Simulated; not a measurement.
# Hf2N2O: shifting one sublattice

Aim: for Hf2N2O, measure how stiffly every Hf atom is held.

Computed with an electronic-structure code (DFT PBEsol, scalar-relativistic, plane waves, PAW, unless a step's input says otherwise).

## (1) The system as given

Symmetry: P2_1/m, No. 11, monoclinic system. Conventional cell: a = 4.258 Å, b = 3.402 Å, c = 8.577 Å, α = 90.00°, β = 100.67°, γ = 90.00°. Around Hf (site symmetry m) lie 6 N at 2.09 to 2.42 Å. Around Hf (site symmetry m) lie 3 O at 2.00 to 2.18 Å and 2 N at 2.16 to 2.30 Å. Around N (site symmetry m) lie 4 Hf at 2.09 to 2.30 Å. N (site symmetry m) has 4 Hf at 2.12 to 2.42 Å as nearest neighbours. Around O (site symmetry m) lie 3 Hf at 2.00 to 2.18 Å.

Coordinates:

```
Hf N O
1.0
     4.25843    0.00000   -0.01617
     0.00000    3.40227    0.00000
    -1.55598    0.00000    8.43514
Hf N O
4 4 2
Direct
  0.20986 0.75000 0.89403
  0.37901 0.75000 0.32802
  0.62099 0.25000 0.67198
  0.79014 0.25000 0.10597
  0.16659 0.25000 0.75035
  0.28565 0.25000 0.09760
  0.71435 0.75000 0.90240
  0.83341 0.75000 0.24965
  0.68831 0.75000 0.56100
  0.31169 0.25000 0.43900
```

It goes back to an entry of the Materials Project, which need not be the stable form.

It is the result of an earlier relaxation at this level (volume 12.21 Å³/atom; gap on the mesh: 1.07 eV).

## (2) The reference cell

The reference gives a free energy of -65044.6006 eV, pressure 0.02 GPa, largest force 0.004 eV/Å and gap on the mesh 1.07 eV. It was computed beforehand with the settings of the runs below.

## (3) Next: shifting one sublattice

Every Hf atom is moved by x along the Cartesian unit vector (0.002, -0.704, 0.710); the cell and all other atoms stay fixed. Forces below are components along that vector, summed over the moved atoms.

## (4) At x = -0.100 Å

File input.yaml:

```yaml
crystal:
  lattice:
    - [4.2584320494, 0.0, -0.0161710144]
    - [0.0, 3.4022696592, 0.0]
    - [-1.5559792693, 0.0, 8.4351353937]
  atoms:
    - { symbol: Hf, position: [0.206721299, 0.7706934281, 0.8856095466] }
    - { symbol: Hf, position: [0.3758720832, 0.7706934281, 0.3195959076] }
    - { symbol: Hf, position: [0.6178545774, 0.2706934281, 0.6635541664] }
    - { symbol: Hf, position: [0.7870053616, 0.2706934281, 0.0975405274] }
    - { symbol: "N", position: [0.1665934428, 0.25, 0.7503500811] }
    - { symbol: "N", position: [0.2856469982, 0.25, 0.0976006614] }
    - { symbol: "N", position: [0.7143530018, 0.75, 0.9023993386] }
    - { symbol: "N", position: [0.8334065572, 0.75, 0.2496499189] }
    - { symbol: O, position: [0.6883138633, 0.75, 0.5609975552] }
    - { symbol: O, position: [0.3116861367, 0.25, 0.4390024448] }
basis:
  ecutwfc: 420
kpoints:
  mp_grid: { grid: [8, 8, 4] }
hamiltonian:
  xc: pbesol
scf:
  occupations: { method: gaussian, width: 0.05 }
output:
  forces: true
  stress: true
  eigenvalues: true
```

Run with:

```
$ dft run input.yaml --threads 2 --pin off --max-ram 5120MiB --backend cpu --events-out ev --progress --plain --runs-dir out
```

## (5) Point x = 0.075 Å

Changes to input.yaml since step 4:

```diff
@@ -6,6 +6,6 @@
   atoms:
-    - { symbol: Hf, position: [0.206721299, 0.7706934281, 0.8856095466] }
-    - { symbol: Hf, position: [0.3758720832, 0.7706934281, 0.3195959076] }
-    - { symbol: Hf, position: [0.6178545774, 0.2706934281, 0.6635541664] }
-    - { symbol: Hf, position: [0.7870053616, 0.2706934281, 0.0975405274] }
+    - { symbol: Hf, position: [0.2122104709, 0.7344799289, 0.9003532319] }
+    - { symbol: Hf, position: [0.3813612551, 0.7344799289, 0.3343395929] }
+    - { symbol: Hf, position: [0.6233437493, 0.2344799289, 0.6782978517] }
+    - { symbol: Hf, position: [0.7924945335, 0.2344799289, 0.1122842127] }
     - { symbol: "N", position: [0.1665934428, 0.25, 0.7503500811] }
```

## (6) At x = -0.050 Å

Changes to input.yaml since step 5:

```diff
@@ -6,6 +6,6 @@
   atoms:
-    - { symbol: Hf, position: [0.2122104709, 0.7344799289, 0.9003532319] }
-    - { symbol: Hf, position: [0.3813612551, 0.7344799289, 0.3343395929] }
-    - { symbol: Hf, position: [0.6233437493, 0.2344799289, 0.6782978517] }
-    - { symbol: Hf, position: [0.7924945335, 0.2344799289, 0.1122842127] }
+    - { symbol: Hf, position: [0.2082896339, 0.760346714, 0.8898220281] }
+    - { symbol: Hf, position: [0.3774404181, 0.760346714, 0.3238083891] }
+    - { symbol: Hf, position: [0.6194229123, 0.260346714, 0.6677666479] }
+    - { symbol: Hf, position: [0.7885736965, 0.260346714, 0.1017530089] }
     - { symbol: "N", position: [0.1665934428, 0.25, 0.7503500811] }
```

(Steps that only read results are left out.)

What does the calculation give?

The runs gave:

| quantity | value |
| --- | --- |
| force constant along x, from the points at -0.050, 0 and 0.075 Å | 39.86 eV/Å² for the 4 moved atoms together |

The restoring force grows by 39.86 eV/Å per Å near the site for the 4 atoms together, 9.96 on average. The undisturbed cell stays the lowest of the sampled points. The gap on the mesh stays between 1.07 and 1.21 eV. These runs have no spin-orbit coupling; with Hf it would split and shift bands.

Wall time of the runs with 10 atoms in the input, where recorded: PBEsol single point (4 runs), 30 to 71 s each; PBEsol cell relaxation, 5.4 min. They ran on 2 threads of Intel Xeon Platinum 8488C (Sapphire Rapids). This isn't a like-for-like benchmark. The hosts were shared, and the program was a development build.
